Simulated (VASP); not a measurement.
Crystal: SbRh.

```
Sb Rh
1.0
     5.97180    0.00000    0.00000
     0.00000    3.86210    0.00000
     0.00000    0.00000    6.32420
Sb Rh
4 4
Direct
  0.80510 0.75000 0.40850
  0.69490 0.25000 0.90850
  0.30510 0.75000 0.09150
  0.19490 0.25000 0.59150
  0.99470 0.75000 0.80580
  0.50530 0.25000 0.30580
  0.49470 0.75000 0.69420
  0.00530 0.25000 0.19420
```

| Quantity | Value |
| --- | --- |
| Program | VASP 6.6.1 |
| Task | single point |
| Functional | PBE |
| Potentials or basis | VASP PAW PBE potentials, release 64 (Sb, Rh_pv) |
| Cutoff | 520 eV |
| k mesh | 5 × 7 × 4 |
| Occupations | fermi-dirac, width 0.05 eV |
| Spin | no spin polarisation |

On this cell: pressure 6.2 GPa; largest force 0.144 eV/Å; band gap on the k mesh none (metal or under the smearing width).

The same run follows on a disturbed copy (atoms moved at random, drawn with an rms of 0.05 Å):

```
Sb Rh
1.0
     5.97180    0.00000    0.00000
     0.00000    3.86210    0.00000
     0.00000    0.00000    6.32420
Sb Rh
4 4
Direct
  0.80975 0.74643 0.41402
  0.69046 0.25971 0.91009
  0.29957 0.74100 0.08701
  0.19226 0.26125 0.59821
  0.99283 0.73801 0.81428
  0.50626 0.25233 0.30984
  0.48738 0.74490 0.70064
  0.00519 0.24515 0.18615
```

Question: What does the disturbed cell give?

Answer: The energy (extrapolated to zero smearing) moves by +15.9 meV/atom; pressure 6.3 GPa; largest force 1.155 eV/Å; band gap on the k mesh none (metal or under the smearing width).

Forces in eV/Å, atoms in the order of the input:
```
Sb  -0.402  0.087 -0.228
Sb  -0.002 -0.595  0.118
Sb   0.598  0.313  0.937
Sb   0.150 -0.703 -0.403
Rh  -0.576  0.633 -0.499
Rh  -0.092 -0.167 -0.003
Rh   0.287  0.497 -0.469
Rh   0.036 -0.065  0.546
```

Stress tensor (GPa, compression positive):
```
 6.79 -0.30  0.88
-0.30  6.18 -0.08
 0.88 -0.08  6.07
```

Of two timed runs behind this (PBE single point; inputs of 8 atoms), the shorter needed 2.4 min of wall time and the longer 5.4 min, on one MPI rank of AMD EPYC 9R45 (Zen 5). Launch command: `mpirun -np 1 vasp_std > vasp.out`. The hosts were shared with other jobs, which can slow a run.
